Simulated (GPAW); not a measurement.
# Fe (Im-3m) in GPAW: a series of runs

One crystal, Fe, is run at these levels: PBE, PBE+D3(BJ), PBE+D4; tasks: single point, relaxation of cell and atoms.

Everything below comes from runs of GPAW 26.7.0. Logs are shortened: lines on timing, memory, paths and dates and some standing lists are left out, and cuts for length are marked. The log counts tension as positive stress, the text compression.

## (1) Starting point

The structure is cubic, space group Im-3m (No. 229). Conventional cell: a = 2.886 Å, b = 2.886 Å, c = 2.886 Å, α = 90.00°, β = 90.00°, γ = 90.00°. Fe (site symmetry m-3m) is surrounded by 8 Fe at 2.50 Å.

## (2) Single point, PBE, collinear spin, ferromagnetic start

run.py

```python
from ase import Atoms
from ase.dft.bandgap import bandgap
from ase.io import write
from ase.units import GPa
from gpaw import GPAW, PW

atoms = Atoms(['Fe'],
              cell=[[-1.443, 1.443, 1.443],
                    [1.443, -1.443, 1.443],
                    [1.443, 1.443, -1.443]],
              scaled_positions=[[0.0, 0.0, 0.0]],
              pbc=True)
atoms.set_initial_magnetic_moments([3.0])

calc = GPAW(mode=PW(600),
            xc='PBE',
            kpts={'size': (13, 13, 13), 'gamma': True},
            occupations={'name': 'methfessel-paxton', 'order': 0, 'width': 0.026000000000000002},
            nbands=12,
            convergence={'density': 1e-05, 'energy': 1e-05},
            maxiter=150,
            txt='gpaw.txt')
atoms.calc = calc
energy = atoms.get_potential_energy()
forces = atoms.get_forces()
stress = atoms.get_stress()
calc.write('gs.gpw')
write('result.traj', atoms)
print(f'Energy: {energy:.6f} eV')
print('Forces (eV/A):')
print(forces.round(4))
print('Stress (GPa):', (stress / GPa).round(3))
print('Moments:', calc.get_magnetic_moments().round(3))
print('Fermi level:', round(calc.get_fermi_level(), 4), 'eV')
print(f'Gap: {bandgap(calc)[0]:.4f} eV, direct: {bandgap(calc, direct=True)[0]:.4f} eV')
```

Potentials or basis: GPAW PAW data sets (gpaw-data 1.2.1), pw.

Launch:

```
OMP_NUM_THREADS=1 python run.py
```

gpaw.txt:

```text
__  _  _
 | _ |_)|_||  |
 |__||  | ||/\| - 26.7.0

Input parameters:
  mode=PW(ecut=600.0),
  convergence={'density': 1e-05, 'energy': 1e-05},
  kpts=MonkhorstPack(size=(13, 13, 13), gamma=True),
  maxiter=150,
  nbands=12,
  occupations=Occupations(name='methfessel-paxton', order=0, width=0.026000000000000002),
  xc=XC(name='PBE')

Diagonalizing LCAO Hamiltonian
Converting LCAO to pw mode

       Fe

Atoms  # Å, Bohr magnetons
|   | symbol |        x |        y |        z |    initial magnetic moments |
|---|--------|----------|----------|----------|-----------------------------|
| 0 |     Fe | 0.000000 | 0.000000 | 0.000000 | ( 0.0000,  0.0000,  3.0000) |

Unit cell  # Å
| periodic |         x |         y |         z |  lengths |     angles |
|----------|-----------|-----------|-----------|----------|------------|
|      yes | -1.443000 |  1.443000 |  1.443000 | 2.499349 | 109.471221 |
|      yes |  1.443000 | -1.443000 |  1.443000 | 2.499349 | 109.471221 |
|      yes |  1.443000 |  1.443000 | -1.443000 | 2.499349 | 109.471221 |

Number of symmetries: 48
Symmetry operations  # r_c * U_cc + t_c -> r_c
|    | kind |            matrix            |
|----|------|------------------------------|
|  0 |  σ   |  1, 1, 1,  0, 0,-1,  0,-1, 0 |
|  1 |  C4  |  1, 1, 1,  0, 0,-1, -1, 0, 0 |
|  2 |  C2  |  1, 1, 1,  0,-1, 0,  0, 0,-1 |
|  3 |  S6  |  1, 1, 1,  0,-1, 0, -1, 0, 0 |
|  4 |  S6  |  1, 1, 1, -1, 0, 0,  0, 0,-1 |
|  5 |  C4  |  1, 1, 1, -1, 0, 0,  0,-1, 0 |
|  6 |  E   |  1, 0, 0,  0, 1, 0,  0, 0, 1 |
|  7 |  σ   |  1, 0, 0,  0, 1, 0, -1,-1,-1 |
|  8 |  σ   |  1, 0, 0,  0, 0, 1,  0, 1, 0 |
|  9 |  C3  |  1, 0, 0,  0, 0, 1, -1,-1,-1 |
| 10 |  C3  |  1, 0, 0, -1,-1,-1,  0, 1, 0 |
| 11 |  σ   |  1, 0, 0, -1,-1,-1,  0, 0, 1 |
| 12 |  σ   |  0, 1, 0,  1, 0, 0,  0, 0, 1 |
| 13 |  C2  |  0, 1, 0,  1, 0, 0, -1,-1,-1 |
| 14 |  C3  |  0, 1, 0,  0, 0, 1,  1, 0, 0 |
| 15 |  S4  |  0, 1, 0,  0, 0, 1, -1,-1,-1 |
| 16 |  S4  |  0, 1, 0, -1,-1,-1,  1, 0, 0 |
| 17 |  C3  |  0, 1, 0, -1,-1,-1,  0, 0, 1 |
| 18 |  C3  |  0, 0, 1,  1, 0, 0,  0, 1, 0 |
| 19 |  S4  |  0, 0, 1,  1, 0, 0, -1,-1,-1 |
| 20 |  σ   |  0, 0, 1,  0, 1, 0,  1, 0, 0 |
| 21 |  C3  |  0, 0, 1,  0, 1, 0, -1,-1,-1 |
| 22 |  C2  |  0, 0, 1, -1,-1,-1,  1, 0, 0 |
| 23 |  S4  |  0, 0, 1, -1,-1,-1,  0, 1, 0 |
| 24 |  C4  |  0, 0,-1,  1, 1, 1,  0,-1, 0 |
| 25 |  σ   |  0, 0,-1,  1, 1, 1, -1, 0, 0 |
| 26 |  S6  |  0, 0,-1,  0,-1, 0,  1, 1, 1 |
| 27 |  C2  |  0, 0,-1,  0,-1, 0, -1, 0, 0 |
| 28 |  C4  |  0, 0,-1, -1, 0, 0,  1, 1, 1 |
| 29 |  S6  |  0, 0,-1, -1, 0, 0,  0,-1, 0 |
| 30 |  S6  |  0,-1, 0,  1, 1, 1,  0, 0,-1 |
| 31 |  C4  |  0,-1, 0,  1, 1, 1, -1, 0, 0 |
| 32 |  C4  |  0,-1, 0,  0, 0,-1,  1, 1, 1 |
| 33 |  S6  |  0,-1, 0,  0, 0,-1, -1, 0, 0 |
| 34 |  σ   |  0,-1, 0, -1, 0, 0,  1, 1, 1 |
| 35 |  C2  |  0,-1, 0, -1, 0, 0,  0, 0,-1 |
| 36 |  C2  | -1, 0, 0,  1, 1, 1,  0, 0,-1 |
| 37 |  S6  | -1, 0, 0,  1, 1, 1,  0,-1, 0 |
| 38 |  S6  | -1, 0, 0,  0, 0,-1,  1, 1, 1 |
| 39 |  C2  | -1, 0, 0,  0, 0,-1,  0,-1, 0 |
| 40 |  C2  | -1, 0, 0,  0,-1, 0,  1, 1, 1 |
| 41 |  i   | -1, 0, 0,  0,-1, 0,  0, 0,-1 |
| 42 |  S4  | -1,-1,-1,  1, 0, 0,  0, 1, 0 |
| 43 |  C3  | -1,-1,-1,  1, 0, 0,  0, 0, 1 |
| 44 |  C3  | -1,-1,-1,  0, 1, 0,  1, 0, 0 |
| 45 |  σ   | -1,-1,-1,  0, 1, 0,  0, 0, 1 |
| 46 |  S4  | -1,-1,-1,  0, 0, 1,  1, 0, 0 |
| 47 |  C2  | -1,-1,-1,  0, 0, 1,  0, 1, 0 |

BZ-sampling:
  Number of BZ points: 2197
  Number of IBZ points: 84

  Monkhorst-Pack size: [13, 13, 13]
  Monkhorst-Pack shift: [0, 0, 0]

K-points  # in reciprocal-cell coordinates
|     |                                coordinates |     weight |
|-----|--------------------------------------------|------------|
|   0 | (  0.00000000,   0.00000000,   0.00000000) | 0.00045517 |
|   1 | (  0.07692308,   0.00000000,   0.00000000) | 0.00546199 |
|   2 | (  0.07692308,   0.07692308,  -0.07692308) | 0.00273100 |
|   3 | (  0.15384615,   0.00000000,  -0.07692308) | 0.01092399 |
|   4 | (  0.15384615,   0.00000000,   0.00000000) | 0.00546199 |
|   5 | (  0.15384615,   0.07692308,  -0.07692308) | 0.01092399 |
|   6 | (  0.15384615,   0.15384615,  -0.15384615) | 0.00273100 |
|   7 | (  0.23076923,  -0.07692308,  -0.07692308) | 0.00364133 |
|   8 | (  0.23076923,   0.00000000,  -0.07692308) | 0.02184797 |
|   9 | (  0.23076923,   0.00000000,   0.00000000) | 0.00546199 |
| ... |                                            |            |
|  83 | (  0.46153846,   0.46153846,   0.46153846) | 0.00364133 |

Plane wave coefficients: 415
Cutoff: 600.0 eV

Spin-components: 2 (collinear spins)
Bands:           12
Projectors:      6
Spin-degeneracy: 1
Datatype:        complex128

Parallelization:
  kpt:    1
  domain: 1
  band:   1

Density:
  Valence electrons: 8.0
  Components: 2
  Grid points: [15 15 15]
  Charge: 0.0  # |e|

Potential:
  Grid points: [15 15 15]

species:
  Fe:
    name:    Iron
    Z:       26.0
    valence: 8
    core:    18
    charge:  0.0  # [|e|]
    compensation charges:
      type: gauss
      rc: 0.33  # [Å]
      lmax: 2
    cutoffs:
      filter: 2.06  # [Å]
      core: 2.67  # [Å]
    projectors
    | kind |    occ | energy [eV] | rcut [Å] |
    |------|--------|-------------|----------|
    |   4s |  2.000 |      -5.291 |    1.164 |
    |   4p |  0.000 |      -1.326 |    1.058 |
    |   3d |  6.000 |      -7.505 |    1.058 |
    |    s |        |      21.920 |    1.164 |
    |    p |        |      25.885 |    1.058 |
    |    d |        |      19.706 |    1.058 |

    Using partial waves for Fe as LCAO basis

Reference energy: -34619.454600  # eV

eigensolver:
  PPCG
  Converge bands: occupied
  niter=2

density mixing:
  MSR1-Mixer
  Pratt-step length: 0.05
  Maximum mixing coefficient: 0.75
  Old densities: 10
  SVD Regularization: 0.005
  Good broyden scale: 1.0
  Trust region scale: 1.0
  Backstep threshold: 4.0
  History deletion threshold: 6.0
  Fourier metric: weight=20.0, sigma=0.015

occupation numbers:
  Methfessel-Paxton:
    width: 0.0260  # eV
    order: 0

poisson solver:
  ecut: 4800.0  # eV

xc functional:
  name: PBE with 2 nearest neighbor stencil

convergence criteria:
- Maximum integral of absolute [dens]ity change: 1e-05 electrons / valence electron
- Maximum [total energy] change in last 3 cyles: 1e-05 eV / valence electron
- Maximum integral of absolute [eigenst]ate change: 4e-08 eV^2 / valence electron
maximum number of iterations: 150

SCF iterations
|iter     | |      energy | eigst |  dens |  magmom |
|---------|-|-------------|-------|-------|---------|
|iter:   1| |   -8.890404 | +0.07 |       |  +3.0053|
|iter:   2| |   -8.890149 | -2.16 | -1.01 |  +2.9813|
|iter:   3| |   -8.944022 | -2.47 | -1.05 |  +2.7746|
|iter:   4| |   -8.972235 | -3.25 | -1.36 |  +2.6737|
|iter:   5| |   -9.002242 | -2.89 | -1.46 |  +2.4594|
|iter:   6| |   -9.006871 | -3.83 | -1.83 |  +2.3534|
|iter:   7| |   -9.007811 | -4.31 | -2.11 |  +2.3164|
|iter:   8| |   -9.008266 | -4.42 | -2.40 |  +2.2578|
|iter:   9| |   -9.008296 | -5.55 | -2.86 |  +2.2430|
|iter:  10| |   -9.008311c| -5.62 | -3.05 |  +2.2535|
|iter:  11| |   -9.008312c| -7.79c| -4.11 |  +2.2526|
|iter:  12| |   -9.008312c| -7.62c| -4.55 |  +2.2527|
|iter:  13| |   -9.008312c| -8.50c| -5.15c|  +2.2528|

Converged in 13 steps
Energy contributions relative to reference atoms: (reference = -34619.454600)

Energy contributions:
  Kinetic:           5.673364
  Coulomb:          -4.852340
  Zero:              0.064159
  External:          0.000000
  Xc:               -9.893313
  Entropy:          -0.000364
  Spinorbit:         0.000000
  ----------------------------
  Free energy:      -9.008494
  Extrapolated:     -9.008312

dipole moment: (-3.533220, -3.533220, -3.533220)  # |e|*Ang

Total magnetic moment: (0.000000, 0.000000, 2.252786)

Local magnetic moments
|        x |        y |        z |
|----------|----------|----------|
| 0.000000 | 0.000000 | 2.298490 |  # Fe   0

Fermi level: 9.304
Eigenvalues  # (at kpt = [0.000, 0.000, 0.000])
| band index |      eig [eV] | occ [0-1] |      eig [eV] | occ [0-1] |
|------------|---------------|-----------|---------------|-----------|
|          0 |         1.122 |     1.000 |         1.253 |     1.000 |
|          1 |         7.132 |     1.000 |         9.114 |     1.000 |
|          2 |         7.132 |     1.000 |         9.114 |     1.000 |
|          3 |         7.132 |     1.000 |         9.114 |     1.000 |
|          4 |         8.233 |     1.000 |        11.061 |     0.000 |
|          5 |         8.233 |     1.000 |        11.061 |     0.000 |
|          6 |        33.712 |     0.000 |        33.361 |     0.000 |
|          7 |        33.712 |     0.000 |        33.361 |     0.000 |
|          8 |        33.712 |     0.000 |        33.361 |     0.000 |
|          9 |        34.869 |     0.000 |        36.594 |     0.000 |
|         10 |        34.869 |     0.000 |        36.609 |     0.000 |
|         11 |        34.869 |     0.000 |        38.171 |     0.000 |

No gap
No difference between direct/indirect transitions

Forces  # eV/Ang
|        x |        y |       z |
|----------|----------|---------|
| -0.00000 | -0.00000 | 0.00000 |  # Fe   0

Stress tensor  # eV/Ang^3
|         x |         y |         z |
|-----------|-----------|-----------|
|  0.049454 | -0.000000 | -0.000000 |
| -0.000000 |  0.049454 |  0.000000 |
| -0.000000 |  0.000000 |  0.049454 |

# Writing to gs.gpw (mode='')
```

Run time: 23 s. Hardware: 1 thread of Arm Neoverse V1, shared host; peak memory 0.14 GiB.

Results:

* Free energy: -9.0085 eV
* Pressure: -7.9 GPa
* Band gap on the k mesh: none (metal or under the smearing width)
* Net moment: 2.25 μB per cell
* Site moments: Fe +2.30 μB

Levels at points of the mesh, in eV from the Fermi level:
Spin up:
| k point | band 2 | band 3 | band 4 | band 5 | band 6 | band 7 | band 8 |
| --- | --- | --- | --- | --- | --- | --- | --- |
| (0.00, 0.00, 0.00) | -2.17 | -2.17 | -2.17 | -1.07 | -1.07 | 24.41 | 24.41 |
Spin down:
```tsv
k point	band 1	band 2	band 3	band 4	band 5	band 6	band 7
(0.00, 0.00, 0.00)	-8.05	-0.19	-0.19	-0.19	1.76	1.76	24.06
```

## (3) Relaxation of cell and atoms, PBE+D3(BJ), collinear spin, ferromagnetic start

run.py

```python
from ase import Atoms
from ase.calculators.mixing import SumCalculator
from ase.filters import FrechetCellFilter
from ase.io import write
from ase.optimize import BFGS
from dftd3.ase import DFTD3
from gpaw import GPAW, PW

atoms = Atoms(['Fe'],
              cell=[[-1.443, 1.443, 1.443],
                    [1.443, -1.443, 1.443],
                    [1.443, 1.443, -1.443]],
              scaled_positions=[[0.0, 0.0, 0.0]],
              pbc=True)
atoms.set_initial_magnetic_moments([3.0])

calc = GPAW(mode=PW(600),
            xc='PBE',
            kpts={'size': (13, 13, 13), 'gamma': True},
            occupations={'name': 'fermi-dirac', 'width': 0.05},
            nbands=12,
            convergence={'density': 1e-05, 'forces': 0.0001},
            maxiter=150,
            txt='gpaw.txt')
atoms.calc = SumCalculator([calc, DFTD3(method='pbe', damping='d3bj')])
opt = BFGS(FrechetCellFilter(atoms), trajectory='relax.traj', logfile='-')
done = opt.run(fmax=0.01, steps=40)
calc.write('gs.gpw')
write('result.traj', atoms)
print('Converged:', done)
print('Cell:', atoms.cell.cellpar().round(4))
print('Volume:', round(atoms.get_volume(), 4))
print(atoms.get_scaled_positions().round(5))
```

Potentials or basis: GPAW PAW data sets (gpaw-data 1.2.1), pw.

Launch:

```
OMP_NUM_THREADS=1 python run.py
```

It took 75 s on 1 thread of Arm Neoverse V1, shared host; peak memory 0.19 GiB.

Results (log left out):

- Free energy: -9.3880 eV
- Relaxed volume: 11.15 Å³/atom
- Relaxed cell: a = 2.437 Å, b = 2.437 Å, c = 2.437 Å, α = 109.47°, β = 109.47°, γ = 109.47°
- Space group after relaxing (to 0.05 Å): Im-3m (No. 229)
- Energy gained by relaxing: 38.7 meV/atom
- Ionic steps: 4
- Pressure after relaxing: -0.1 GPa
- Band gap on the k mesh: none (metal or under the smearing width)
- Net moment: 2.09 μB per cell
- Site moments: Fe +2.13 μB
- Dispersion energy per atom: -0.364 eV

The path:
| step | energy change (eV) | largest force (eV/Å) | pressure (GPa) | volume (Å³) |
| --- | --- | --- | --- | --- |
| 1 | 0.0000 | 0.0000 | -12.64 | 12.02 |
| 2 | -0.0299 | 0.0000 | -6.94 | 11.54 |
| 3 | -0.0379 | 0.0000 | 2.17 | 11.03 |
| 4 | -0.0387 | 0.0000 | -0.14 | 11.15 |

Final structure:
```yaml
crystal:
  lattice:
    - [-1.40715, 1.40715, 1.40715]
    - [1.40715, -1.40715, 1.40715]
    - [1.40715, 1.40715, -1.40715]
  atoms:
    - { symbol: Fe, position: [0.00000, 0.00000, 0.00000] }
```

Levels at points of the mesh, in eV from the Fermi level:
Spin up:
| k point | band 3 | band 4 | band 5 | band 6 | band 7 | band 8 |
| --- | --- | --- | --- | --- | --- | --- |
| (0.00, 0.00, 0.00) | -2.34 | -2.34 | -1.12 | -1.12 | 25.08 | 25.08 |
Spin down:
```
           k point  band 1  band 2  band 3  band 4  band 5  band 6
(0.00, 0.00, 0.00)   -8.54   -0.54   -0.54   -0.54    1.60    1.60
```

Caveat: each step starts from the last one's moments, so a moment once lost doesn't come back; the real-space grid changes only in steps as the cell moves; pairwise dispersion overbinds metals, which lowers pressure and volume.

## (4) Relaxation of cell and atoms, PBE+D4, collinear spin, ferromagnetic start

run.py

```python
from ase.calculators.mixing import SumCalculator
from ase.filters import FrechetCellFilter
from ase.io import read, write
from ase.optimize import BFGS
from dftd4.ase import DFTD4
from gpaw import GPAW, PW

atoms = read('POSCAR')
atoms.set_initial_magnetic_moments([3.0])

calc = GPAW(mode=PW(600),
            xc='PBE',
            kpts={'size': (13, 13, 13), 'gamma': True},
            occupations={'name': 'fermi-dirac', 'width': 0.05},
            nbands=12,
            convergence={'density': 1e-05, 'forces': 0.0001},
            maxiter=150,
            txt='gpaw.txt')
atoms.calc = SumCalculator([calc, DFTD4(method='pbe')])
opt = BFGS(FrechetCellFilter(atoms), trajectory='relax.traj', logfile='-')
done = opt.run(fmax=0.05, steps=100)
calc.write('gs.gpw')
write('result.traj', atoms)
print('Converged:', done)
print('Cell:', atoms.cell.cellpar().round(4))
print('Volume:', round(atoms.get_volume(), 4))
print(atoms.get_scaled_positions().round(5))
```

POSCAR

```
Fe
1.0
   -1.4430000000      1.4430000000      1.4430000000
    1.4430000000     -1.4430000000      1.4430000000
    1.4430000000      1.4430000000     -1.4430000000
Fe
1
Direct
    0.0000000000      0.0000000000      0.0000000000
```

Launch:

```
OMP_NUM_THREADS=1 python run.py
```

It took 80 s on 1 thread of Arm Neoverse V1, shared host; peak memory 0.18 GiB.

The run converged. Its results:

* Free energy: -9.3832 eV
* Relaxed volume: 11.17 Å³/atom
* Relaxed cell: a = 2.439 Å, b = 2.439 Å, c = 2.439 Å, α = 109.47°, β = 109.47°, γ = 109.47°
* Space group after relaxing (to 0.05 Å): Im-3m (No. 229)
* Energy gained by relaxing: 36.3 meV/atom
* Ionic steps: 4
* Pressure after relaxing: -0.1 GPa
* Band gap on the k mesh: none (metal or under the smearing width)
* Net moment: 2.10 μB per cell
* Site moments: Fe +2.14 μB
* Dispersion energy per atom: -0.359 eV

Step by step:
```tsv
step	energy change (eV)	largest force (eV/Å)	pressure (GPa)	volume (Å³)
1	0.0000	0.0000	-12.26	12.02
2	-0.0280	0.0000	-6.71	11.55
3	-0.0355	0.0000	2.07	11.06
4	-0.0363	0.0000	-0.13	11.17
```

Final structure:
```cif
data_structure
_symmetry_space_group_name_H-M 'P 1'
_symmetry_Int_Tables_number 1
_cell_length_a 2.4391
_cell_length_b 2.4391
_cell_length_c 2.4391
_cell_angle_alpha 109.471
_cell_angle_beta 109.471
_cell_angle_gamma 109.471
_cell_volume 11.17
loop_
_atom_site_label
_atom_site_type_symbol
_atom_site_fract_x
_atom_site_fract_y
_atom_site_fract_z
_atom_site_occupancy
Fe1 Fe 0.00000 0.00000 0.00000 1
```

Levels at points of the mesh, in eV from the Fermi level:
Spin up:
```csv
k point,band 3,band 4,band 5,band 6,band 7,band 8
"(0.00, 0.00, 0.00)",-2.33,-2.33,-1.12,-1.12,25.06,25.06
```
Spin down:
```csv
k point,band 1,band 2,band 3,band 4,band 5,band 6,band 7,band 8
"(0.00, 0.00, 0.00)",-8.53,-0.53,-0.53,-0.53,1.61,1.61,24.75,24.75
```

Caveat: each step starts from the last one's moments, so a moment once lost doesn't come back; the real-space grid changes only in steps as the cell moves; pairwise dispersion overbinds metals, which lowers pressure and volume.

## (5) Summary

| task | level | cell | smearing | optimizer | fmax | max steps | convergence | gap on the mesh (eV) | pressure (GPa) | moment (μB) | relaxed volume (Å³/atom) |
| --- | --- | --- | --- | --- | --- | --- | --- | --- | --- | --- | --- |
| single point | PBE | as given | gaussian 0.026 eV | - | - | - | - | none | -7.9 | 2.25 | - |
| relaxation of cell and atoms | PBE+D3(BJ) | relaxed | fermi-dirac 0.05 eV | BFGS | 0.01 eV/Å | 40 | density=1e-05 forces=0.0001 | none | -0.1 | 2.09 | 11.15 |
| relaxation of cell and atoms | PBE+D4 | relaxed | fermi-dirac 0.05 eV | BFGS | 0.05 eV/Å | 100 | density=1e-05 forces=0.0001 | none | -0.1 | 2.10 | 11.17 |

Alike in all rows: potentials or basis GPAW PAW data sets (gpaw-data 1.2.1), pw; spin collinear, ferromagnetic start; k mesh 13 × 13 × 13; cutoff (eV) 600.

Caveats: each step starts from the last one's moments, so a moment once lost doesn't come back (some runs); the real-space grid changes only in steps as the cell moves (some runs); pairwise dispersion overbinds metals, which lowers pressure and volume (some runs).

Total energies depend on the potentials used, so only differences within one code and one set of settings carry meaning.
